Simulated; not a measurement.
Input of a run:

File input.yaml:

```yaml
crystal:
  lattice:
    - [2.988, 0.0, 0.0]
    - [0.0, 2.988, 0.0]
    - [0.0, 0.0, 3.35]
  atoms:
    - { symbol: Rh, position: [0.0, 0.0, 0.0] }
    - { symbol: Ti, position: [0.5, 0.5, 0.5] }
kpoints:
  mp_grid: { grid: [9, 9, 8] }
  band_path:
    path:
      - [0.0, 0.0, 0.0]
      - [0.0, 0.5, 0.0]
      - [0.5, 0.5, 0.0]
      - [0.0, 0.0, 0.0]
      - [0.0, 0.0, 0.5]
      - [0.0, 0.5, 0.5]
      - [0.5, 0.5, 0.5]
      - [0.0, 0.0, 0.5]
    npoints: 6
scf:
  occupations: { method: fermi_dirac, width: 0.05 }
hamiltonian:
  xc: pbesol
  pseudopotentials:
    kind: all_electron
    lapw: { basis_error: 0.001 }
    relativity: none
output:
  forces: true
  stress: true
  eigenvalues: true
```

Potentials or basis: all-electron LAPW, non-relativistic.

Launch:

```sh
$ dft run input.yaml --threads 1 --pin off --max-ram 3072MiB --backend cpu --events-out ev --progress --plain --runs-dir out
```

(1) What does it give for the pressure?

(2) What does it give for the band gap along the path?

Answers

(1) -2.3 GPa.

(2) none (metal or under the smearing width).

Caveat: relativity is left out, which matters for the heavier elements.

Run time: the PBEsol band structure behind this (2 atoms in its input) needed 46 s (wall time) on one thread of Intel Xeon at 2.5 GHz (Skylake/Cascade Lake), with a peak memory of 0.41 GiB. The host was shared, so the time is rough. The program was a development build.
